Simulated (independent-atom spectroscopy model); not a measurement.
Model calculation of the refractive index n = 1 − δ + i β from Henke atomic scattering factors, independent atoms; the tables cover 30 eV to 30 keV.

The intended calculation: Ca₂ZnN₂, density 3.546 g/cm³, photon energy 2984.3 eV.

Q: This was typed. What does the program do?

```yaml
formula: Ca2ZnN2
density: 3.546   # g/cm3
photon_energy: 60000   # eV
```

A: It refuses the input: photon energy outside the tables. The typed 60000 eV is above 30 keV. The sound input gives δ = 7.772e-05 and β = 5.423e-06.
